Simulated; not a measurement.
# Strain and the gap of BaF2 (Fm-3m)

BaF2 (started from an entry of an open crystallographic database), relaxed with r2SCAN. Space group Fm-3m (No. 225), cubic; conventional cell a = 6.194 Å, 19.81 Å³ an atom. Around Ba lie 8 F at 2.68 Å; around F lie 4 Ba at 2.68 Å.

The axes x, y and z are those of this cell:
```
CELL_PARAMETERS angstrom
0.00000 3.09716 3.09716
3.09716 0.00000 3.09716
3.09716 3.09716 0.00000
ATOMIC_POSITIONS crystal
Ba 0.00000 0.00000 0.00000
F 0.25000 0.25000 0.25000
F 0.75000 0.75000 0.75000
```

Unstrained: With PBE the valence top lies at Γ–K (0.61 of the way from Γ) and the conduction bottom at Γ, 6.840 eV higher; the smallest vertical gap, at Γ, is 6.940 eV. With r2SCAN the valence top lies at Γ–K (0.61 of the way from Γ) and the conduction bottom at Γ, 7.412 eV higher; the smallest vertical gap, at Γ, is 7.516 eV. The HSE06 gap is indirect, 8.765 eV (Γ–K (0.61 of the way from Γ) to Γ), below the direct gap of 8.876 eV at Γ. Meshes: PBE 8×8×8, r2SCAN 8×8×8, HSE06 6×6×6. Strains are changes of length per length. After each strain the atoms were relaxed again with r2SCAN within the symmetry that the strain leaves, so tilts or polar shifts that break it weren't tested; points keep the names that they have in the unstrained zone. Spin-unpolarised throughout; all numbers are computed.

Changes of the least gap in eV (an overlap counts as a negative gap):

| strain | volume change (%) | space group | PBE | r2SCAN | HSE06 | energy rise, r2SCAN (meV/atom) |
| --- | --- | --- | --- | --- | --- | --- |
| isotropic +4.86 % on every length | +15.3 | Fm-3m | -0.634 | -0.606 | -0.657 | 67.1 |
| uniaxial -5.75 % along y | -5.8 | I4/mmm | +0.150 | +0.139 | +0.167 | 20.5 |

Isotropic +4.86 % on every length. HSE06: the gap goes from 8.765 to 8.108 eV (-0.657 eV); the edges go from Γ–K (0.61) → Γ to Γ–K (0.56) → Γ. Stress change with r2SCAN, compression positive: xx -6.21, yy -6.21, zz -6.21 GPa.

Uniaxial -5.75 % along y, other directions held. HSE06: the gap goes from 8.765 to 8.932 eV (+0.167 eV); the edges go from Γ–K (0.61) → Γ to Γ–K (0.56) → Γ. Stress change with r2SCAN, compression positive: xx +3.13, yy +5.90, zz +3.13 GPa.

The runs are scalar-relativistic, without spin-orbit coupling.

Where an edge lies off the special points, it is a point of the mesh or the k point where a search put PBE's edge or least direct gap, reused for the other functionals, whose own edges may lie a little apart.

The meshes of the hybrids are coarse, so their gaps aren't converged to the digits shown.

Wall times with 3 atoms in the input: PBE single point (3 runs), 0.65 to 1.1 s each; r2SCAN single point (3 runs), 1.5 to 2.9 s each; HSE06 single point (3 runs), 29 to 46 s each. They ran on 4 threads of Arm Neoverse V1 or Arm Neoverse V2. Launch command: `dft run input.yaml --threads 4 --pin off --max-ram 5529MiB --backend cpu --events-out ev --progress --plain --runs-dir out`. This isn't a like-for-like benchmark. The hosts were shared, and the program was a development build.
